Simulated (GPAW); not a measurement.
Runs of GPAW 26.7.0 on Be. It takes space group P6_3/mmc (No. 194, hexagonal). Conventional cell: a = 2.285 Å, b = 2.285 Å, c = 3.584 Å, α = 90.00°, β = 90.00°, γ = 120.00°. Around Be (site symmetry -6m2) lie 12 Be at 2.23 to 2.29 Å. 

```csv
task,level,potentials or basis,cell,k mesh,smearing,optimizer,fmax,max steps,band path,band points,gap on the mesh (eV),pressure (GPa),relaxed volume (Å³/atom)
relaxation of cell and atoms,PBEsol+D3,"PAW data sets generated in the run's folder for this functional, pw",relaxed,11 × 11 × 6,fermi-dirac 0.05 eV,FIRE,0.02 eV/Å,60,-,-,none,0.1,7.53
band structure,PBEsol,"PAW data sets generated in the run's folder for this functional, pw",as given,11 × 11 × 6,fermi-dirac 0.05 eV,-,-,-,"GMKGALHA,LM,KH",100,-,(b),-
single point,RPBE,"the program's PAW data sets (release 1.2.1) made for this functional, pw",as given,13 × 13 × 8,gaussian 0.02 eV,-,-,-,-,-,none,1.9,-
relaxation of cell and atoms,RPBE+D3,"the program's PAW data sets (release 1.2.1) made for this functional, pw",relaxed,11 × 11 × 6,fermi-dirac 0.05 eV,BFGS,0.01 eV/Å,60,-,-,none,-0.1,(a)
single point,LDA,"the program's PAW data sets (release 1.2.1) made for this functional, pw",as given,13 × 13 × 8,gaussian 0.05 eV,-,-,-,-,-,none,-7.0,-
relaxation of cell and atoms,RPBE+D4,"the program's PAW data sets (release 1.2.1) made for this functional, pw",relaxed,11 × 11 × 6,fermi-dirac 0.05 eV,LBFGS,0.05 eV/Å,40,-,-,none,0.1,7.91
band structure,LDA,"PAW data sets generated in the run's folder for this functional, pw",as given,11 × 11 × 6,fermi-dirac 0.05 eV,-,-,-,"GMKGALHA,LM,KH",60,-,-8.3,-
```

Alike in all rows: no spin polarisation; cutoff (eV) 800.

Problem. Estimate the missing entries.

Solution. (a) 7.60; (b) -4.0.

Caveats: the real-space grid changes only in steps as the cell moves (some runs); pairwise dispersion overbinds metals, which lowers pressure and volume (some runs).

A gap of «none» marks a metal or a gap under the smearing width.

Runs at the PBE level aren't shown here.

Wall-clock times with 2 atoms in the input: LDA band structure, 11 s; PBEsol band structure, 13 s; LDA single point, 15 s; RPBE single point, 16 s; RPBE+D3 cell relaxation, 25 s; RPBE+D4 cell relaxation, 25 s; PBEsol+D3 cell relaxation, 55 s. They ran on one thread of Arm Neoverse V1 or Intel Xeon Platinum 8488C (Sapphire Rapids). This isn't a like-for-like benchmark. The hosts were shared with other jobs, which can slow a run.
